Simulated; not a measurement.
**E(M) for BeNi (Pm-3m)**

The geometry is a structure from the Materials Project, held fixed and not relaxed.

Settings: PBE, 13×13×13 k mesh, Fermi–Dirac smearing of 0.03 eV. PAW means the program on its default frozen-core files; LAPW is all-electron LAPW. Site moments are integrated in spheres about the atoms, whose radii differ between the methods.

Input of the first run:

```yaml
crystal:
  lattice:
    - [2.58699959, 0.0, 0.0]
    - [0.0, 2.58699959, 0.0]
    - [0.0, 0.0, 2.58699959]
  atoms:
    - { symbol: Be, position: [0.0, 0.0, 0.0] }
    - { symbol: Ni, position: [0.5, 0.5, 0.5], spin: 1.5 }
magnetization:
  spin_polarized: true
kpoints:
  mp_grid: { grid: [13, 13, 13] }
scf:
  occupations: { method: fermi_dirac, width: 0.03 }
  lower_state_search: "off"
hamiltonian:
  xc: pbe
  pseudopotentials: { kind: paw }
output:
  forces: true
  stress: true
  eigenvalues: true
  populations: true
  dos: { projected: true, de: 0.1, e_range: [-8, 5] }
  write_density: true
  write_potential: true
  elf: true
  volumetric_format: npy
```

Command: `dft run input.yaml --threads 1 --pin off --max-ram 3072MiB --backend cpu --events-out ev --progress --plain --runs-dir out`

The input for «total moment held at 0.15 μB» by PAW differs from it in these lines, output keys apart:

```diff
-    - { symbol: Ni, position: [0.5, 0.5, 0.5], spin: 1.5 }
+    - { symbol: Ni, position: [0.5, 0.5, 0.5], spin: 0.15 }
+  initial_magnetization: 0.15
+  spin_locking: { lock_magnetization: hard }
```

The input for «total moment held at 0.8 μB» by LAPW differs from it in these lines, output keys apart:

```diff
-    - { symbol: Ni, position: [0.5, 0.5, 0.5], spin: 1.5 }
+    - { symbol: Ni, position: [0.5, 0.5, 0.5], spin: 0.8 }
+  initial_magnetization: 0.8
+  spin_locking: { lock_magnetization: hard }
-  pseudopotentials: { kind: paw }
+  pseudopotentials: { kind: all_electron, lapw: { basis_error: 0.001 } }
```

The total moment M of the cell is held by giving each spin its own Fermi level. Half their difference over μB is the field that would hold M, so μB·B = dF/dM. Energies count from each method's free run. The held moment starts spread evenly over Ni2.

Q: Does the cell keep a net moment when the moments are free, and how does its energy change with a held moment?

A: The free run has no net moment (M = 0.03 μB). 
```csv
M (μB/cell),ΔF PAW (meV/cell),ΔF LAPW (meV/cell),"B, PAW (T)","largest site moment, PAW (μB)","pressure, PAW (GPa)"
0.00,0.0,–,–,0.00,5.4
0.05,0.0,0.0,+28,0.05,5.4
0.15,+2.6,–,+1124,0.14,5.6
0.30,+28.3,+28.0,+5191,0.26,6.2
0.50,+112.5,+111.7,+9346,0.43,7.4
0.80,+315.8,+313.9,+14401,0.66,10.2
1.20,+752.7,+750.5,+22898,0.92,14.8
```

Separate runs put a uniform field on the spins (g = 2):

| field (T) | M PAW (μB/cell) | M LAPW (μB/cell) |
| --- | --- | --- |
| 300 | 0.095 | 0.096 |
| 600 | 0.115 | 0.116 |

The runs typed with the search for lower states off end where their start leads. These are results for the start and cell typed. The real compound can order otherwise, in a larger cell, or not at all, since semilocal functionals at zero temperature often overstate magnetism.

Cost: 19 timed runs behind this (inputs of 2 atoms) took 1.9 to 39 s of wall time each (median 5.7 s), on one thread of Arm Neoverse V1. The hosts were shared, and the program was a development build.
